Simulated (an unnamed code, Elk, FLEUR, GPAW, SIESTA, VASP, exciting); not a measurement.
## One calculation of CdTe, 10 ways

```xyz
2
Lattice="0.0000 3.2050 3.2050 3.2050 0.0000 3.2050 3.2050 3.2050 0.0000" Properties=species:S:1:pos:R:3 pbc="T T T"
Te    4.8075    4.8075    4.8075
Cd    0.0000    0.0000    0.0000
```

Alike in all runs: task band structure; functional PBE; k mesh 7 × 7 × 7; occupations fermi-dirac, width 0.05 eV; no spin polarisation; no spin-orbit coupling. Pressure is positive in compression and, in plane waves, holds the error of the finite cutoff, which the unnamed code's Pulay term estimates and takes out. Gaps are the smaller of the mesh's and the band path's.

```csv
program and potentials,plane-wave cutoff (eV),notes,band gap (eV),pressure (GPa)
"SIESTA, files PseudoDojo sr-pbe-0.4.1-standard, TZDP (energy shift 0.003 Ry; two zetas on semicore shells)",-,atomic basis; 18 valence electrons an atom on average,1.02,4.37
"SIESTA, files PseudoDojo sr-pbe-0.4.1-standard, DZP (energy shift 0.003 Ry; two zetas on semicore shells)",-,atomic basis; 18 valence electrons an atom on average,1.16,4.01
"unnamed code, all-electron LAPW, scalar-relativistic",-,-,0.87,4.26
"FLEUR, all-electron, FLAPW",-,-,0.87,-
"VASP, PBE PAW files Cd, Te, 520 eV",520,9 valence electrons an atom on average,0.87,4.40
"GPAW, GPAW PAW data sets (gpaw-data 1.2.1)",600,9 valence electrons an atom on average,0.87,3.81
"unnamed code, unnamed-code PAW (files of its older set among them)",620,18 valence electrons an atom on average,0.87,4.26
"unnamed code, SPMS NC",680,18 valence electrons an atom on average; Pulay term of +0.07 GPa included,0.87,4.31
"Elk, all-electron APW+lo",-,-,?,-
"exciting, all-electron LAPW+lo, shipped species files, valence relativity iora*",-,-,0.87,-
```

**Question.** Estimate from the other rows what the run with Elk, all-electron APW+lo gave.

**Answer.** Band gap 0.86 eV. The other rows, which needn't bracket it: band gap 0.87 to 1.16; pressure 3.81 to 4.40.

Wall times with 2 atoms in the input: PBE band structure in the unnamed code (3 runs), 11 to 27 s each on 1 to 2 threads. They ran on various Arm Neoverse and Intel Xeon processors. Each time covers all that its run computed. The hosts were shared, so the times are rough. The unnamed code was a development build.
